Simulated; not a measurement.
Free-standing chains of the atoms of SnAs, named by their start (strip: triangular double chain, ladder: square double chain); atoms and period are relaxed, and energies count from relaxed bulk SnAs (Fm-3m, 23.31 Å³/atom, gap on the mesh 0.00 eV).

The calculation used DFT PBEsol, scalar-relativistic, plane waves, PAW.

Plane waves to 420 eV, a k mesh through Γ of 1×1×24 on the computed 2-atom cell and Gaussian smearing (0.05 eV); collinear spin from starting moments 0.5 0.5 μB.

Start (strip chain):

```yaml
crystal:
  lattice:
    - [11.30000, 0.00000, 0.00000]
    - [0.00000, 9.30000, 0.00000]
    - [0.00000, 0.00000, 2.72509]
  atoms:
    - { symbol: Sn, position: [0.39762, 0.50000, 0.00000] }
    - { symbol: As, position: [0.60238, 0.50000, 0.50000] }
```

Question: Give the relaxed structure and its energy.

Answer: The free energy falls by 108 meV/atom.

```
excess energy (eV per host atom)                      : 0.922
period (Å)                                            : 3.036
gap on the mesh (eV)                                  : 0
highest filled level or Fermi level under vacuum (eV) : 4.40
size of the moment (μB per cell)                      : 0.00
```

Relaxed structure:
```
Sn As
1.0
    11.30000    0.00000    0.00000
     0.00000    9.30000    0.00000
     0.00000    0.00000    3.03559
Sn As
1 1
Direct
  0.40367 0.50000 0.00000
  0.59633 0.50000 0.50000
```

Each run keeps its start's symmetry and one magnetic start, so lower states can exist.

It took 2.1 min on 2 threads of Arm Neoverse V2, with other jobs on the host, peak memory 0.59 GiB.